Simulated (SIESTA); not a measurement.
**TePd under changes of volume**

One of the cells (21.171 Å³/atom); the others are scaled copies at fixed shape and fractional positions:

```xyz
4
Lattice="4.1521 0.0000 0.0000 -2.0760 3.5958 0.0000 0.0000 0.0000 5.6719" Properties=species:S:1:pos:R:3 pbc="T T T"
Te    2.0761    1.1986    4.2539
Te    0.0000    2.3972    1.4180
Pd    0.0000    0.0000    2.8359
Pd    0.0000    0.0000    0.0000
```

| Property | Result |
| --- | --- |
| Program | SIESTA 5.4.2 |
| Functional | LDA |
| Potentials or basis | PseudoDojo 0.4 standard (LDA files) |
| Basis | DZP (energy shift 0.003 Ry; two zetas on semicore shells) |
| Grid cutoff | 800 Ry |
| Energy shift | 0.003 Ry |
| k mesh | 7 × 7 × 5 |
| Occupations | fermi-dirac, width 0.05 eV |
| Spin | no spin polarisation |

| volume (Å³/atom) | energy over the lowest point (meV/atom) | pressure (GPa) |
| --- | --- | --- |
| 19.900 | ? | ? |
| 20.324 | 8.01 | 4.3 |
| 20.747 | 0.45 | 1.5 |
| 21.171 | 0.00 | -1.1 |
| 21.594 | 5.83 | -3.3 |
| 22.018 | 17.23 | -5.3 |
| 22.441 | 33.58 | -7.0 |

Question: What does the run at 19.900 Å³/atom give?

Answer: Energy over the lowest point 23.69 meV/atom; pressure 7.6 GPa.

Worked out: A Birch-Murnaghan fit of order 3 (a polynomial in V^(-2/3)) to the other rows has its minimum at 20.99 Å³/atom with B0 = V·E''(V) = 124 GPa and B' = 5.0 at fixed shape and positions, which overstates the stiffness. It gives 23.59 meV/atom at 19.900 Å³/atom, against the run's 23.69, and -dE/dV = 7.5 GPa, against 7.6.

Energies are extrapolated to zero smearing.

Caveats: the basis of atomic orbitals isn't converged, which shifts pressures, moduli and gaps.

Run times: 7 timed runs behind this (LDA single point; inputs of 4 atoms) needed 3.9 to 4.6 min of wall time each (median 4.1 min), on one thread of Intel Xeon at 2.5 GHz (Skylake/Cascade Lake). Launch command of the longest: `siesta < TePd.fdf > TePd.out 2>&1`. The hosts were shared with other jobs, which can slow a run.
